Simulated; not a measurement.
# NbTe2: the effect of functional

The system is NbTe2.

```xyz
3
Lattice="3.7934 0.0000 0.0000 -1.8967 3.2852 0.0000 0.0000 0.0000 7.2885" Properties=species:S:1:pos:R:3 pbc="T T T"
Te    0.0000    2.1901    1.8540
Te    1.8967    1.0951    5.4345
Nb    0.0000    0.0000    0.0000
```

Measurements of this composition are mostly on another form, of space group No. 12.

The cell isn't the ideal one: volume scaled by 1.06.

Alike in all runs:

- Program: an electronic-structure code
- Task: single point
- Potentials or basis: all-electron LAPW, scalar-relativistic
- Cutoff: 208 eV (chosen from the basis error)
- Basis error allowed: 0.002 eV/atom
- k mesh: 8 × 8 × 4
- Occupations: fermi-dirac, width 0.05 eV
- Spin: no spin polarisation

```csv
functional,pressure (GPa),largest force (eV/Å)
LDA,-8.4,0.90
PBEsol,?,?
r2SCAN,-4.5,0.71
```

Problem. What does the run with functional PBEsol give?

Solution. Pressure -7.0 GPa; largest force 0.74 eV/Å.

Caveats: this functional lacks dispersion, which binds the layers, so the pressure and a relaxed spacing across them are unreliable (some runs).

Wall time of the runs with 3 atoms in the input: LDA single point, 14 s; PBEsol single point, 18 s; r2SCAN single point, 18 s. They ran on 2 threads of Intel Xeon at 2.7 GHz. This isn't a like-for-like benchmark. The hosts were shared, so the times are rough. The program was a development build.
